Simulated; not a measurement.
## MoBr3: competing structures

Computed with DFT PBE, scalar-relativistic, plane waves, PAW. All cells share a 420 eV cutoff and Γ-centred k meshes spaced at most about 0.3 Å⁻¹ (about 0.25 or finer for metals, 2π included). Spin is collinear in cells that carry moments; the others ran without spin or lost their moments.

Formation energies are uncorrected and refer to the elements' standard structures at the same level. The references include crystalline Br.

Temperature and zero-point effects are left out. The comparison covers the computed candidates alone. No dispersion correction is applied, so the spacing and binding between layers, chains or molecules are poorly described (Pmmn, P6_3/mcm at 38.0 Å³/atom, P6_3/mcm at 35.8 Å³/atom), and this can change margins and order among such cells. Kohn–Sham gaps at this level usually fall short of measured ones. The reference form of Br is held partly by dispersion forces, which this level lacks. Another magnetic order may lie lower.

Invented guesses and database cells were relaxed alike, and ends that match in structure, energy and magnetic state were merged. ΔE counts from the first row. Coordination counts Br atoms around Mo (those within 1.25 times the shortest such distance or 1.15 times the sum of covalent radii; a plus sign parts nearer from farther groups; the shortest distance is added where it is long for a bond). The ends were matched against large subsets of the Crystallography Open Database and the Materials Project, so a missing match doesn't prove that a structure is unreported.

```tsv
#	reached from	type and space group	atoms	Å³/atom	coordination	ΔE (meV/atom)	gap on mesh (eV)	moments	in databases
1	a Materials Project cell	Pmmn (No. 59)	16	36.5	Mo 6	0	1.42	opposed, 1.6 μB	Materials Project
2	a cell proposed by chemical analogy, changed on relaxing	P6_3/mcm (No. 193)	8	38.0	Mo 6	8	1.09	opposed, 1.8 μB	loose match only
3	a cell proposed by chemical analogy, changed on relaxing	P6_3/mcm (No. 193)	8	35.8	Mo 6	173	0.00	none	loose match only
4	ReO3 type (Pm-3m)	ReO3, Pm-3m (No. 221)	4	35.7	Mo 6	416	0.00	parallel, 2.1 μB	no match
5	BiF3 (D0_3) type (Fm-3m)	BiF3 (D0_3), Fm-3m (No. 225)	4	22.9	Mo 8+6	1232	0.00	parallel, 3.0 μB, with smaller opposite ones on Br	no match
6	Cu3Au (L1_2) type (Pm-3m)	Pm-3m (No. 221)	4	24.7	Mo 12 from 3.3 Å	1446	0.00	parallel, 3.4 μB, with smaller opposite ones on Br	no match
```

The lowest: Space group Pmmn (No. 59), orthorhombic, a = 6.131 Å, b = 12.820 Å, c = 7.426 Å. Mo is surrounded by 6 Br at 2.57–2.62 Å, 1 Mo at 2.77 Å and 1 Mo at 3.36 Å; Br on a site of symmetry m is surrounded by 2 Mo at 2.58 Å; around Br on a site of symmetry mm2 lie 2 Mo at 2.57 Å; around Br on a second site of symmetry mm2 lie 2 Mo at 2.62 Å; Br on a second site of symmetry m is surrounded by 2 Mo at 2.62 Å. Its energy over the elements is −0.599 eV/atom. It lies below the elements, which doesn't yet make it stable against other compounds or structures. The Crystallography Open Database (COD) lists this formula in space group No. 59, and no cell compared here matches those entries.

```cif
data_structure
_symmetry_space_group_name_H-M 'Pmmn:1'
_symmetry_Int_Tables_number 59
_cell_length_a 6.1309
_cell_length_b 12.8201
_cell_length_c 7.4263
_cell_angle_alpha 90.000
_cell_angle_beta 90.000
_cell_angle_gamma 90.000
_cell_volume 583.69
loop_
_atom_site_label
_atom_site_type_symbol
_atom_site_symmetry_multiplicity
_atom_site_Wyckoff_symbol
_atom_site_fract_x
_atom_site_fract_y
_atom_site_fract_z
_atom_site_occupancy
Mo1 Mo 4 f 0.72583 0.50000 0.25818 1
Br1 Br 4 e 0.50000 0.35330 0.11196 1
Br2 Br 2 a 0.00000 0.00000 0.44953 1
Br3 Br 2 b 0.50000 0.00000 0.01308 1
Br4 Br 4 e 0.00000 0.63601 0.39367 1
```

The second: Space group P6_3/mcm (No. 193), hexagonal, a = 7.547 Å, c = 6.161 Å. Mo is surrounded by 6 Br at 2.60 Å and 2 Mo at 3.08 Å; Br has 2 Mo at 2.60 Å. Counting Br atoms around Mo, the first and the second both have Mo 6. The first is the arrangement of the second in a distorted form. Cells relaxed within their symmetry can be saddle points.

```xyz
8
Lattice="7.5471 0.0000 0.0000 -3.7736 6.5360 0.0000 0.0000 0.0000 6.1611" Properties=species:S:1:pos:R:3 pbc="T T T"
Mo    0.0000    0.0000    0.0000
Mo    0.0000    0.0000    3.0805
Br    5.4567    0.0000    4.6208
Br    1.0452    1.8104    4.6208
Br   -2.7283    4.7256    4.6208
Br    2.7283    4.7256    1.5403
Br    2.0905    0.0000    1.5403
Br   -1.0452    1.8104    1.5403
```

Some types were kept out of the candidates beforehand, so the set may lack a known form.
